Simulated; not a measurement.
# AlAs: where the heat goes in a short trajectory

Computed with DFT PBE, scalar-relativistic, plane waves, PAW. Settings: plane waves to 420 eV, k-mesh 2×2×2 (shifted by 0.5, 0.5, 0.5 steps), Fermi–Dirac smearing 0.039 eV. The mesh is coarse. No spin polarisation.

16 atoms start on the lattice sites below (V = 366.4 Å³, 1.01 times the source cell's; static pressure 1.83 GPa, largest force component 0.01 eV/Å) with velocities drawn for 450 K; Nosé–Hoover thermostat aiming at the same temperature, fixed cell, 41 steps of 6 fs.

```
Al As
1.0
     5.67961    0.00000    5.67961
     0.00000   -5.67961    5.67961
     5.67961   -5.67961    0.00000
Al As
8 8
Direct
  0.00000 0.00000 0.50000
  0.00000 0.50000 0.50000
  0.50000 0.00000 0.50000
  0.50000 0.50000 0.50000
  0.00000 0.00000 0.00000
  0.00000 0.50000 0.00000
  0.50000 0.00000 0.00000
  0.50000 0.50000 0.00000
  0.12500 0.62500 0.12500
  0.12500 0.12500 0.12500
  0.62500 0.62500 0.12500
  0.62500 0.12500 0.12500
  0.12500 0.62500 0.62500
  0.12500 0.12500 0.62500
  0.62500 0.62500 0.62500
  0.62500 0.12500 0.62500
```

```csv
t (fs),T (K),kinetic energy (meV/atom),potential energy over the first frame (meV/atom),P with the kinetic part (GPa)
0.0,450,54.5,0.0,2.10
18.0,133,16.1,40.1,2.44
36.0,248,30.0,26.2,2.25
54.0,333,40.4,18.8,2.07
72.0,99,12.0,50.6,2.31
90.0,358,43.4,21.3,1.98
108.0,236,28.6,41.9,2.10
126.0,126,15.3,57.3,2.34
144.0,394,47.7,27.2,2.06
162.0,320,38.8,39.9,2.28
180.0,256,31.1,50.1,2.53
198.0,450,54.5,29.4,2.31
216.0,323,39.1,48.8,2.58
234.0,371,45.0,46.0,2.57
```

T counts 3N − 3 degrees of freedom. Means over every step of the second half, not only the rows shown: T = 344 K, kinetic energy 41.6 meV/atom, potential energy 40.8 meV/atom, P = 2.38 GPa.

**Question.** Does the potential energy follow equipartition for harmonic vibrations?

**Answer.** In a harmonic crystal each vibration holds as much potential as kinetic energy on average, here 41.6 meV/atom. The run has 40.8, a ratio of 0.98. That is near one, as for a crystal vibrating about its sites. The time step adds a little: a Verlet scheme lowers a mode's mean kinetic energy against its potential energy by the factor 1 − (ωΔt)²/4. So short a run gives a rough mean. T is still well under the temperature that the thermostat aims for.

**Question.** Split the rise of pressure into the kinetic part and the rest. Can a thermal Grüneisen parameter be estimated?

**Answer.** The program counts the kinetic part as N k_B T/V = 0.21 GPa. The pressure lies 0.55 GPa over the static one in all, so the forces add 0.34 GPa. For a harmonic mode with ω ∝ V^(−γ) and an amplitude that scales with the cell, the forces add (2γ − 2/3)U/V, which needs no equipartition; when U equals the kinetic energy K, this and the kinetic part 2K/(3V) sum to the Mie–Grüneisen γE_th/V. With U = N × 40.8 meV, γ = 1/3 + V ΔP_forces/(2U) = 0.93, for harmonic vibrations a mean over the modes weighted by their potential energy, for uniform scaling of the cell (in a layered or otherwise anisotropic crystal this differs from γ under hydrostatic pressure). Most solids fall between 1 and 3, and tetrahedral, framework and layered ones often lower; anharmonic motion and pressure swings in a cell of 16 atoms make this value uncertain by tenths or more. The mean pressure differs by 0.2 GPa between the two halves of this window, worth 0.3 in γ, so slow motion isn't averaged out and the value is a rough guess.

Cost: 1 run of about 4.3 core-minutes (earlier runs that led there not counted), on Intel Xeon 6975P-C (Granite Rapids) (shared hosts).